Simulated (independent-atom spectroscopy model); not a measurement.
Simulated without chemical shifts from Dirac-Slater cross sections, dipole angular factors and TPP-2M paths; analyser transmission is flat. The TPP-2M gap parameter is set to 0, which shortens the paths if the solid is an insulator. Listed are full shells bound by more than 14 eV, with kinetic energy above 150 eV and area above 1 % of the strongest (a doublet is listed only if both partners pass the cuts on binding and kinetic energy, and then whole if its stronger partner passes 1 %); Auger lines and the 2s levels of N, O and F are left out, and shallow levels are bands in real solids. Conditions: photon energy 1253.6 eV, 90° between source and analyser; density 3.717 g/cm³.

Q: Every element of the compound shows at least one peak. Which elements are present, and in what ratio?

| binding energy (eV) | relative intensity |
| --- | --- |
| 25.4 | 14.7 |
| 32.1 | 17.0 |
| 33.3 | 11.8 |
| 44.3 | 10.0 |
| 95.6 | 23.9 |
| 153.2 | 7.0 |
| 346.2 | 78.4 |
| 349.7 | 40.0 |
| 401.6 | 14.8 |
| 438.4 | 54.1 |
| 528.2 | 100.0 |
| 537.5 | 68.1 |
| 766.4 | 39.8 |
| 812.7 | 17.4 |
| 940.0 | 10.8 |

In this model the signal per atom, relative to the largest, is 0.261 for the peak at 346.2, 1.00 for the peak at 528.2, 0.148 for the peak at 401.6.

A: Ca₃SbN. Assignments: 25.4 Ca 3p, 32.1 Sb 4d5/2, 33.3 Sb 4d3/2, 44.3 Ca 3s, 95.6 Sb 4p, 153.2 Sb 4s, 346.2 Ca 2p3/2, 349.7 Ca 2p1/2, 401.6 N 1s, 438.4 Ca 2s, 528.2 Sb 3d5/2, 537.5 Sb 3d3/2, 766.4 Sb 3p3/2, 812.7 Sb 3p1/2, 940.0 Sb 3s. Intensity over signal per atom gives Ca 78.4/0.261 ≈ 300, Sb 100.0/1.00 ≈ 100, N 14.8/0.148 ≈ 100, in the ratio 3 : 1 : 1.
